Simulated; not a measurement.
Input and command of a calculation (plane waves; scalar-relativistic PAW potentials unless the input names others):

```yaml
crystal:
  lattice:
    - [3.0347046085, 1.7520875226, 4.8748950956]
    - [-3.0347046085, 1.7520875226, 4.8748950956]
    - [0.0, -3.5041750452, 4.8748950956]
  atoms:
    - { symbol: Ba, position: [0.2422816434, 0.2509899608, 0.2614928507] }
    - { symbol: Ba, position: [0.7577183566, 0.7490100392, 0.7385071493] }
    - { symbol: Sb, position: [0.5, 0.5, 0.5] }
    - { symbol: Bi, position: [0.0, 0.0, 0.0] }
    - { symbol: O, position: [0.7746312762, 0.6914924304, 0.3197800567] }
    - { symbol: O, position: [0.2263731107, 0.7759801304, 0.6892111498] }
    - { symbol: O, position: [0.6507635537, 0.2718306255, 0.8103050557] }
    - { symbol: O, position: [0.2253687238, 0.3085075696, 0.6802199433] }
    - { symbol: O, position: [0.7736268893, 0.2240198696, 0.3107888502] }
    - { symbol: O, position: [0.3492364463, 0.7281693745, 0.1896949443] }
basis:
  ecutwfc: 420
kpoints:
  mp_grid: { grid: [6, 6, 6] }
hamiltonian:
  xc: pbesol
scf:
  occupations: { method: gaussian, width: 0.05 }
  max_iter: 50
output:
  forces: true
  eigenvalues: true
  Stress: true
```

```bash
dft run input.yaml --threads 2 --pin off --max-ram 5120MiB --backend cpu --events-out ev --progress --plain --runs-dir out
```

Question: What will the program do with this input?

Answer: The program refuses it, because of a misspelt key (the key output.stress typed as Stress). With the key spelt rightly it is accepted.

Abridged log:
```
Error: YAML parse error: error: line 29 column 3: unknown field `Stress`, expected one of write_density, write_potential, write_potential_components, volumetric_format, write_bands, fatbands, populations, hubbard, elf, band_densities, bader, dos, optics, efg, charged_corrections, wannier, polarization, topological_invariants, transmission, current_voltage, crpa, pair_interaction, rpa_energy, embedding, core_levels, xc_energy_on_converged_density, boltztrap, local_orbitals, orbitals, eigenstates, states_by_energy, atomic_orbital_hamiltonian, active_space, given_orbital_levels, support_matrices, ...
  --> <input>:29:3
   |
27 |   forces: true
28 |   eigenvalues: true
29 |   Stress: true
   |   ^ unknown field `Stress`, expected one of write_density, write_potential, write_potential_components, volumetric_format, write_bands, fatbands, populations, hubbard, elf, band_densities, bader, dos, optics, efg, charged_corrections, wannier, polarization, topological_invariants, transmission, current_voltage, crpa, pair_interaction, rpa_energy, embedding, core_levels, xc_energy_on_converged_density, boltztrap, local_orbitals, orbitals, eigenstates, states_by_energy, atomic_orbital_hamiltonian, active_space, given_orbital_levels, support_matrices, forces, stress, cutoff_correction, eigen ...
```